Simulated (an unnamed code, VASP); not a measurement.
## One calculation of MgTe, two programs

```
CELL_PARAMETERS angstrom
4.18601 0.00000 0.00000
-2.09300 3.62519 0.00000
0.00000 0.00000 6.81606
ATOMIC_POSITIONS crystal
Te 0.66667 0.33333 0.75000
Te 0.33333 0.66667 0.25000
Mg 0.00000 0.00000 0.00000
Mg 0.00000 0.00000 0.50000
```

Change from the starting cell: volume scaled by 0.98.

Alike in both runs: task single point; functional PBE; k mesh 7 × 7 × 4; occupations fermi-dirac, width 0.05 eV; no spin polarisation.

|  | VASP | unnamed code |
| --- | --- | --- |
| version | VASP 6.6.1 | unnamed code |
| potentials or method | VASP PAW PBE potentials, release 64 (Te, Mg) | unnamed-code PAW |
| plane-wave cutoff (eV) | 520 | 420 |
| valence electrons in the cell | 16 | 52 |

The unnamed code gave:

```
gap on the k mesh at the Fermi level (eV)       : 1.07
least direct gap on the mesh (eV)               : 1.99
pressure (GPa)                                  : 1.6
largest component of the traceless stress (GPa) : 0.04
```

Problem. What did VASP give for the same quantities?

Solution. gap on the k mesh at the Fermi level (eV): 1.05; least direct gap on the mesh (eV): 1.97; pressure (GPa): 1.5; largest component of the traceless stress (GPa): 0.07.

The two sets of potentials don't hold the same shells in valence.

Caveats: spin-orbit coupling is left out, which moves the levels of the heavy elements; an odd mesh through Γ misses points on the zone boundary, where band edges often lie (VASP); odd divisions of the mesh miss points on the zone boundary, where band edges often lie, so the gap on the mesh can be too wide (unnamed code).

Time and hardware:

- unnamed code: 1.6 s of wall time on 2 threads of an AMD EPYC 7B13 (Zen 3), started by `dft run input.yaml --threads 2 --pin off --max-ram 5120MiB --backend cpu --events-out ev --progress --plain --runs-dir out`.

Each time is that of a single run on a host shared with other jobs, which can slow it. A time includes anything else that the run computed. The unnamed code was a development build. These times show the scale of the cost.
